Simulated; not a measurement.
Runs of the program on VSe2. The structure is trigonal, space group P-3m1 (No. 164). Conventional cell: a = 3.355 Å, b = 3.355 Å, c = 6.134 Å, α = 90.00°, β = 90.00°, γ = 120.00°. Se (site symmetry 3m) has 3 V at 2.47 Å as nearest neighbours. V (site symmetry -3m) has 6 Se at 2.47 Å as nearest neighbours.

| task | level | spin | U | cell | hubbard projectors | double counting | points for each segment of the path | gap on the mesh (eV) | pressure (GPa) | moment (μB) | relaxed volume (Å³/atom) | largest force (eV/Å) |
| --- | --- | --- | --- | --- | --- | --- | --- | --- | --- | --- | --- | --- |
| relaxation of cell and atoms | LDA+U | collinear, ferromagnetic start | V d U = 3 eV | relaxed | ortho-atomic (the default) | fll (the default) | - | none | 0.0 | 1.22 | 19.33 | - |
| band structure | PBEsol | collinear, ferromagnetic start | - | as given | - | - | 14 | none | -1.6 | 0.61 | - | 0.13 |
| band structure | PBEsol | non-collinear, ferromagnetic start, SOC | - | as given | - | - | 14 | none | -1.6 | 0.61 | - | 0.13 |
| relaxation of cell and atoms | LDA | collinear, ferromagnetic start | - | relaxed | - | - | - | none | 0.0 | 0.00 | (b) | - |
| relaxation of cell and atoms | LDA+U | collinear, ferromagnetic start | V d U = 4 eV | relaxed | ortho-atomic (the default) | fll (the default) | - | none | 0.0 | 1.45 | (a) | - |
| relaxation of cell and atoms | LDA+U | collinear, ferromagnetic start | V d U = 1 eV | relaxed | ortho-atomic (the default) | fll (the default) | - | none | 0.0 | 0.69 | (c) | - |

Alike in all rows: potentials or basis built-in PAW; k mesh 9 × 9 × 5; cutoff (eV) 420; smearing fermi-dirac 0.05 eV.

**Question.** Fill in the values left out.

**Answer.** (a) 19.94; (b) 18.19; (c) 18.46.

Caveats: the PAW data sets come from PBE, with cores solved anew for the run's functional, which leaves a small shift of forces and pressure; the plane-wave basis is chosen anew once the cell has moved, so the energies of steps on either side of that aren't comparable (some runs); the magnetic or orbital state may not be the lowest (some runs); this functional lacks dispersion, which binds the layers, so the pressure and a relaxed spacing across them are unreliable (some runs); the thresholds are loose for stress (some runs); the starting moments weren't kept (some runs).

A k mesh can miss the band edges, and rows without SOC leave out spin-orbit coupling on Se.

A gap of «none» marks a metal or a gap under the smearing width.

Wall-clock times with 3 atoms in the input, where recorded: PBEsol band structure, 17 s; LDA cell relaxation, 44 s; PBEsol band structure with spin-orbit coupling, 65 s; LDA+U cell relaxation (2 runs), 1.9 min each. They ran on 2 threads of Arm Neoverse V2 or Intel Xeon Platinum 8488C (Sapphire Rapids). Launch command: `dft run input.yaml --threads 2 --pin off --max-ram 5632MiB --backend cpu --events-out ev --progress --plain --runs-dir out`. Each time covers all that its run computed. The hosts were shared, and the program was a development build.
